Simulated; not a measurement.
**Bi2Pt (Insizwaite): elastic constants**

Aim: for Bi2Pt (Insizwaite), relax to small forces and stress and compute the elastic constants.

Program: an electronic-structure code. Level of theory: DFT PBE, scalar-relativistic, plane waves, PAW. These are calculated values, not measurements.

1 further run of the same task is left out (set aside as unsound or not needed).

**The experiment to reproduce.**

“Low-temperature thermal expansion of the topological material candidates \beta-PtBi2 and \beta-Bi2Pd”, 2022, arxiv:2204.02327 reports, for a bulk crystal of Bi2Pt: debye temperature 199 ± 1 K; lattice constant a 6.696 ± 0.005 Å.

How close the calculation comes is told below.

## 1. Starting point

The structure is cubic, space group Pa-3 (No. 205). The conventional cell has a = 6.831 Å, b = 6.831 Å, c = 6.831 Å, α = 90.00°, β = 90.00°, γ = 90.00°. Bi (site symmetry 3) has 3 Pt at 2.82 Å and 1 Bi at 3.07 Å as nearest neighbours. Pt (site symmetry -3) is surrounded by 6 Bi at 2.82 Å.

Coordinates:

```cif
data_structure
_symmetry_space_group_name_H-M 'P 1'
_symmetry_Int_Tables_number 1
_cell_length_a 6.8311
_cell_length_b 6.8311
_cell_length_c 6.8311
_cell_angle_alpha 90.000
_cell_angle_beta 90.000
_cell_angle_gamma 90.000
_cell_volume 318.77
loop_
_atom_site_label
_atom_site_type_symbol
_atom_site_fract_x
_atom_site_fract_y
_atom_site_fract_z
_atom_site_occupancy
Bi1 Bi 0.37031 0.37031 0.37031 1
Bi2 Bi 0.12969 0.62969 0.87031 1
Bi3 Bi 0.87031 0.12969 0.62969 1
Bi4 Bi 0.62969 0.87031 0.12969 1
Bi5 Bi 0.62969 0.62969 0.62969 1
Bi6 Bi 0.87031 0.37031 0.12969 1
Bi7 Bi 0.12969 0.87031 0.37031 1
Bi8 Bi 0.37031 0.12969 0.87031 1
Pt1 Pt 0.00000 0.00000 0.00000 1
Pt2 Pt 0.50000 0.00000 0.50000 1
Pt3 Pt 0.50000 0.50000 0.00000 1
Pt4 Pt 0.00000 0.50000 0.50000 1
```

It is the result of an earlier relaxation at this level (volume 26.56 Å³/atom; gap on the mesh: none (metal)).

## 2. Tight relaxation for the response runs, with the smearing for a metal

The response runs start from a cell at rest, found with their own mesh and filling of the bands.

The input, input.yaml:

```yaml
crystal:
  lattice:
    - [6.8311472375, 0.0, 0.0]
    - [0.0, 6.8311472375, 0.0]
    - [0.0, 0.0, 6.8311472375]
  atoms:
    - { symbol: Bi, position: [0.3703055068, 0.3703055068, 0.3703055068] }
    - { symbol: Bi, position: [0.1296944932, 0.6296944932, 0.8703055068] }
    - { symbol: Bi, position: [0.8703055068, 0.1296944932, 0.6296944932] }
    - { symbol: Bi, position: [0.6296944932, 0.8703055068, 0.1296944932] }
    - { symbol: Bi, position: [0.6296944932, 0.6296944932, 0.6296944932] }
    - { symbol: Bi, position: [0.8703055068, 0.3703055068, 0.1296944932] }
    - { symbol: Bi, position: [0.1296944932, 0.8703055068, 0.3703055068] }
    - { symbol: Bi, position: [0.3703055068, 0.1296944932, 0.8703055068] }
    - { symbol: Pt, position: [0.0, 0.0, 0.0] }
    - { symbol: Pt, position: [0.5, 0.0, 0.5] }
    - { symbol: Pt, position: [0.5, 0.5, 0.0] }
    - { symbol: Pt, position: [0.0, 0.5, 0.5] }
basis:
  ecutwfc: 420
kpoints:
  mp_grid: { grid: [6, 6, 6] }
hamiltonian:
  xc: pbe
scf:
  occupations: { method: fermi_dirac, width: 0.15 }
output:
  forces: true
  stress: true
  eigenvalues: true
relax:
  adjacent_minimum: "off"
  f_tol: 0.001
  max_steps: 60
  cell: { stress_tol: 0.01 }
```

The run is started by

```
dft run input.yaml --threads 4 --pin off --max-ram 10240MiB --backend cpu --events-out ev --progress --plain --runs-dir out
```

The log of the run, shortened:

```text
Warning: RAYON_NUM_THREADS=4 ignored (pool sized by the plan → 4); use --threads N
band count auto-derived: 118 (N_el = 192.0; filled up to band 96; 116 by the electrons, moments and atoms)
[...]
Pseudopotentials: kind: paw
Pseudopotential: Bi, paw, valence charge 15, recommended cutoff 420 eV (normal), Bi.paw
Pseudopotential: Pt, paw, valence charge 18, recommended cutoff 420 eV (normal), Pt.paw
Functional definition: PBE
[...]
Crystal: 12 atoms, lattice volume = 318.773 Å³
Basis set: ecut = 420 eV, 6235 PW (Γ), exchange–correlation on 96×96×96 points (8 copies of the dense FFT grid, shifted against one another)
Bands: 118, of which v1, the nominal top of the filled ones, is band 96 counted from 1 (95 counted from 0)
Symmetry: 24 space group operations
Space group: Pa-3 (ITA 205), of the structure as read, at distance tolerance 6.8e-5 Å
k-points: 24 of 216
[...]
SCF iter   1: F=—  HF=-149267.425132 eV  |F-HF|=—  |Δ(HF+E_count)|=         —  Δρ=2.10e-3  dr2=2.15e-2  ethr=1.77e-3  ⟨swp⟩=6.9  Hψ=10944  notcnv=0  defer=55
[...]
relax step   1: F+E_penalty+E_count = -149267.42673064 eV  Δ(F+E_penalty+E_count) = +0.000e0 eV  max|allowed force component| = 6.802e-3 eV/Å  Δτ_max = 0.0000 Å  P = +0.176 GPa  Ω = 318.773 Å³  (7 SCF iters, dr2 threshold 1.00e-7 eV, accepted)
[...]
--- Stress (GPa, compression-positive) ---
       -0.002304      -0.000000       0.000000
       -0.000000      -0.002304       0.000000
        0.000000       0.000000      -0.002304
  P = ⅓ Tr σ = -0.0023 GPa (-0.023 kbar)
--- Band table (eV; the first three rows and the last of 24) ---
[...]
--- Relaxed structure (3 steps of the walk, 2 accepted, 1 SCFs on fresh bases) ---
  F+E_penalty+E_count = -149267.42719919 eV   max|allowed force component| = 4.011e-5 eV/Å   (the final SCF, on the basis selected at the relaxed cell)
  cell:  # Å, volume = 319.4683 Å³
    - [6.836113295917552, -8.9876730738071e-34, 0.0]
    - [-8.9876730738071e-34, 6.836113295917552, 0.0]
    - [0.0, 0.0, 6.836113295917552]
  atoms:
    - { symbol: Bi, position: [0.3701924355536817, 0.3701924355536817, 0.3701924355536817] }
    - { symbol: Bi, position: [0.12980756444631833, 0.6298075644463184, 0.8701924355536816] }
    - { symbol: Bi, position: [0.8701924355536816, 0.12980756444631833, 0.6298075644463184] }
    - { symbol: Bi, position: [0.6298075644463184, 0.8701924355536816, 0.12980756444631833] }
    - { symbol: Bi, position: [0.6298075644463184, 0.6298075644463184, 0.6298075644463184] }
    - { symbol: Bi, position: [0.8701924355536816, 0.3701924355536817, 0.12980756444631833] }
    - { symbol: Bi, position: [0.12980756444631833, 0.8701924355536816, 0.3701924355536817] }
    - { symbol: Bi, position: [0.3701924355536817, 0.12980756444631833, 0.8701924355536816] }
    - { symbol: Pt, position: [-2.6452417990487916e-21, 1.1903588095719602e-20, 3.9678626985732e-21] }
    - { symbol: Pt, position: [0.5, 1.1903588095719602e-20, 0.5] }
    - { symbol: Pt, position: [0.5, 0.5, 3.967862698573201e-21] }
    - { symbol: Pt, position: [-2.645241799048794e-21, 0.5, 0.5] }
```

It took 80 s on 4 threads of Intel Xeon at 2.70GHz, shared host; peak memory 1.5 GiB.

The steps of the relaxation:

```csv
step,energy from step 1 (eV/cell),largest force component (eV/Å),pressure (GPa),volume (Å³)
1,0.0000,0.0068,0.18,318.77
2,0.0011,0.0134,-0.26,320.49
3,-0.0002,0.0000,0.00,319.47
4,-0.0005,0.0000,0.00,319.47
```

Step 1 is the start. Step 4 repeats the geometry before it on a plane-wave basis chosen anew for that cell, so its energy need not be comparable with the rows above. Step 2 was tried and not accepted.

|  | before | after | change |
| --- | --- | --- | --- |
| a (Å) | 6.831 | 6.836 | +0.1 % |
| b (Å) | 6.831 | 6.836 | +0.1 % |
| c (Å) | 6.831 | 6.836 | +0.1 % |
| volume (Å³/atom) | 26.56 | 26.62 | +0.2 % |
| shortest distance (Å) | 2.823 | 2.825 | +0.1 % |
| space group (0.01 Å) | Pa-3 | Pa-3 | same |

Forces and stress were held to the start's 24 operations: a distortion of lower symmetry was not tested.

(Part 1 of 2 ends here.)
